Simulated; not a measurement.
A first try at a small convex hull of the Sn-Pt system, using the DFT code, driven from Python.

The script, `run_hull.py`:
```python
from collections import Counter

import dft as az
import numpy as np

ECUT = 420
K_SPACING = 0.27
SMEARING = 'gaussian'
WIDTH_EV = 0.1


def solve(name, crystal):
    calc = (
        crystal.calculation()
        .functional(az.Functional.LDA)
        .basis(ECUT)
        .kpoints(spacing=K_SPACING)
        .occupations(SMEARING, width=WIDTH_EV)
    )
    calc = calc.relax(force_tolerance=0.03, max_steps=30, cell=True)
    return calc.run(cores=2, threads=1)


def counts(outcome):
    return Counter(site.symbol for site in outcome.lattice.sites)

def formation_energy(outcome, mu):
    n = counts(outcome)
    return (outcome.report['energy_sigma0_ev'] - sum(k * mu[element] for element, k in n.items())) / sum(n.values())

phases = {}
sn2pt_fm_3m = (
    az.Lattice.fcc(6.425)
    .space_group(225)
    .atom('Sn', (0.25, 0.75, 0.75))
    .atom('Pt', (0.0, 0.0, 0.0))
    .primitive()
)
phases['Sn2Pt Fm-3m'] = sn2pt_fm_3m
snpt3_pm_3m = (
    az.Lattice.of((4.0, 0.0, 0.0), (0.0, 4.0, 0.0), (0.0, 0.0, 4.0))
    .atom('Sn', (0.0, 0.0, 0.0))
    .atom('Pt', (0.0, 0.5, 0.5))
    .atom('Pt', (0.5, 0.0, 0.5))
    .atom('Pt', (0.5, 0.5, 0.0))
)
phases['SnPt3 Pm-3m'] = snpt3_pm_3m
sn = (
    az.Lattice.from_parameters(4.572637, 4.572637, 4.572637, alpha=60.0, beta=60.0, gamma=60.0)
    .atom('Sn', (0.0, 0.0, 0.0))
    .atom('Sn', (0.25, 0.25, 0.25))
)
phases['Sn'] = sn
pt = (
    az.Lattice.of((0.0, 1.9609, 1.9609), (1.9609, 0.0, 1.9609), (1.9609, 1.9609, 0.0))
    .atom('Pt', (0.0, 0.0, 0.0))
)
phases['Pt'] = pt

done = {name: solve(name, crystal) for name, crystal in phases.items()}

references = {'Sn': 'Sn', 'Pt': 'Pt'}
mu = {element: done[name].report['energy_sigma0_ev'] / len(done[name].lattice.sites) for element, name in references.items()}
points = sorted((counts(o)['Pt'] / len(o.lattice.sites), formation_energy(o, mu), name) for name, o in done.items())

hull = []
for x, e, _ in points:
    while len(hull) > 1 and (hull[-1][0] - hull[-2][0]) * (e - hull[-2][1]) - (hull[-1][1] - hull[-2][1]) * (x - hull[-2][0]) <= 0:
        hull.pop()
    hull.append((x, e))
rows = [(name, x, e, e - np.interp(x, *zip(*hull))) for x, e, name in points]
print('     phase       x(Pt)  E_form (eV/atom)  above hull (eV/atom)')
for row in rows:
    print(f'{str(row[0]):>10}  {row[1]:10.3f}  {row[2]:16.4f}  {row[3]:20.4f}')
print('on the hull of these phases:', ', '.join(row[0] for row in rows if row[3] < 1e-6))
```

Running `python run_hull.py` prints:
```text
Traceback (most recent call last):
  File "run_hull.py", line 60, in <module>
    done = {name: solve(name, crystal) for name, crystal in phases.items()}
                  ~~~~~^^^^^^^^^^^^^^^
  File "run_hull.py", line 21, in solve
    return calc.run(cores=2, threads=1)
           ~~~~~~~~^^^^^^^^^^^^^^^^^^^^
TypeError: Calculation.run() got an unexpected keyword argument 'cores'
```

Find the fault and give the corrected script.

The fault: run() has no such keyword. The correction:

```diff
--- before
+++ after
@@ -20,3 +20,3 @@
     calc = calc.relax(force_tolerance=0.03, max_steps=30, cell=True)
-    return calc.run(cores=2, threads=1)
+    return calc.run(threads=1)
```

After the fix:

Output of `python run_hull.py`:
```text
     phase       x(Pt)  E_form (eV/atom)  above hull (eV/atom)
        Sn       0.000            0.0000                0.0000
Sn2Pt Fm-3m       0.333           -0.4783                0.0000
SnPt3 Pm-3m       0.750           -0.3899                0.0000
        Pt       1.000            0.0000                0.0000
on the hull of these phases: Sn, Sn2Pt Fm-3m, SnPt3 Pm-3m, Pt
```

Notes:
- Of the deposited cell: the entry's cell lengths or inner coordinates differ somewhat from later room-temperature determinations.
- Spin-orbit coupling, which matters for elements this heavy, is left out.
- The cells come from databases of deposited and of computed structures, and not all need be stable phases.
- Differences under about 40 meV an atom lie within the error of mesh and functional, so such verdicts may flip; only the cells listed enter the hull.
- Wall time of the script: 28 s on 1 thread of Arm Neoverse V1, on a shared host, peak memory 0.42 GiB.

(Lines on the test bed's own set-up are left out of the output.)
